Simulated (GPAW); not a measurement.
SnSe2:

```xyz
3
Lattice="3.8110 0.0000 0.0000 -1.9055 3.3004 0.0000 0.0000 0.0000 6.1360" Properties=species:S:1:pos:R:3 pbc="T T T"
Sn    0.0000    0.0000    0.0000
Se    1.9055    1.1001    4.6081
Se    0.0000    2.2003    1.5279
```

```yaml
Program: GPAW 26.7.0
Task: relaxation of cell and atoms
Functional: revPBE
Dispersion: D3
Potentials_or_basis: the program's PAW data sets (release 1.2.1) made for this functional
Cutoff: 600 eV
Basis: pw
k_mesh: 6 × 6 × 3
Occupations: fermi-dirac, width 0.05 eV
Spin: no spin polarisation
```

At the start: pressure 4.5 GPa; volume 25.73 Å³/atom.

Task: Where does the relaxation end?

Result: Over 8 steps the energy falls by 25.6 meV/atom and the volume is 26.92 Å³/atom (+4.6 %); space group P-3m1 (No. 164, to 0.05 Å).

The path:
| step | energy change (eV) | largest force (eV/Å) | pressure (GPa) | volume (Å³) |
| --- | --- | --- | --- | --- |
| 1 | 0.0000 | 0.8221 | 4.54 | 77.18 |
| 2 | -0.0364 | 0.5715 | 3.25 | 77.99 |
| 3 | -0.0758 | 0.0009 | 0.39 | 80.05 |
| 4 | -0.0761 | 0.0341 | 0.19 | 80.24 |
| 5 | -0.0762 | 0.0417 | 0.11 | 80.34 |
| 6 | -0.0765 | 0.0413 | -0.02 | 80.59 |
| 7 | -0.0766 | 0.0244 | -0.05 | 80.73 |
| 8 | -0.0767 | 0.0081 | -0.01 | 80.75 |

Final structure:
```xyz
3
Lattice="3.8667 0.0000 0.0000 -1.9334 3.3487 0.0000 0.0000 0.0000 6.2364" Properties=species:S:1:pos:R:3 pbc="T T T"
Sn    0.0000    0.0000    0.0000
Se    1.9334    1.1162    4.6475
Se    0.0000    2.2324    1.5889
```

Caveat: the real-space grid changes only in steps as the cell moves.

Run time: the revPBE+D3 cell relaxation behind this (3 atoms in its input) took 2.5 min of wall time on one thread of Arm Neoverse V1. The host was shared with other jobs, which can slow a run.
